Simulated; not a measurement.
## Quadrupolar parameters in BaCrO4

The cell is a computed structure from the Materials Project (it need not be an observed phase), atoms as given.

```cif
data_BaCrO4
_symmetry_space_group_name_H-M 'Pnma'
_symmetry_Int_Tables_number 62
_cell_length_a 9.1531
_cell_length_b 5.5365
_cell_length_c 7.3643
_cell_angle_alpha 90.000
_cell_angle_beta 90.000
_cell_angle_gamma 90.000
loop_
_atom_site_label
_atom_site_type_symbol
_atom_site_symmetry_multiplicity
_atom_site_Wyckoff_symbol
_atom_site_fract_x
_atom_site_fract_y
_atom_site_fract_z
Ba Ba 4 c 0.6839 0.2500 0.3451
Cr Cr 4 c 0.0573 0.2500 0.6943
O9 O 8 d 0.9183 0.5083 0.1774
O17 O 4 c 0.3895 0.2500 0.8832
O21 O 4 c 0.6804 0.2500 0.9676
```

One atom of each set is listed.

All values are calculated (DFT, PBE, plane waves and PAW, scalar-relativistic, 420 eV cutoff, Γ-centred 3×4×3 k-points, Fermi–Dirac smearing 0.02 eV), not measured.

Conventions: |V_zz| ≥ |V_yy| ≥ |V_xx|, η = (V_xx − V_yy)/V_zz, C_Q = eQV_zz/h. ν_Q = 3|C_Q|/[2I(2I − 1)].

¹³⁵Ba: I = 3/2, Q = 153.0 mb; 53Cr: I = 3/2, Q = -150.0 mb; ¹⁷O: I = 5/2, Q = -25.58 mb. Quadrupole moments are those of Pyykkö's year-2017 table.

(1) Which values are expected at the nuclei?

Results:

(1) 

```
site  atoms                               first shell  C_Q (MHz)     η  ν_Q (MHz)
  Ba      4                       12 O at 2.75–3.31 Å       30.2  0.48       15.1
  Cr      4                        4 O at 1.64–1.65 Å       5.44  0.25       2.72
  O9      8  1 Cr at 1.65 Å; also 3 Ba at 2.83–2.94 Å      -1.71  0.47      0.256
 O17      4  1 Cr at 1.64 Å; also 3 Ba at 2.75–3.31 Å      -1.45  0.33      0.217
 O21      4  1 Cr at 1.64 Å; also 3 Ba at 2.78–3.17 Å      -1.47  0.48      0.220
```

At O9, O17 and O21 V_zz points along its bond to Cr (within 6°) in each case.

Without spin–orbit coupling (the program notes it for Ba) the gradients can shift by some per cent, and by up to a factor of two, as the program warns.

The run behind this (24 atoms in its input) took 30 s of wall time on one thread of Intel Xeon 6975P-C (Granite Rapids). Command: `dft run input.yaml --threads 1 --pin off --max-ram 2560MiB --backend cpu --events-out ev --progress --plain --runs-dir out`. The host was shared with other jobs. The program was a development build.
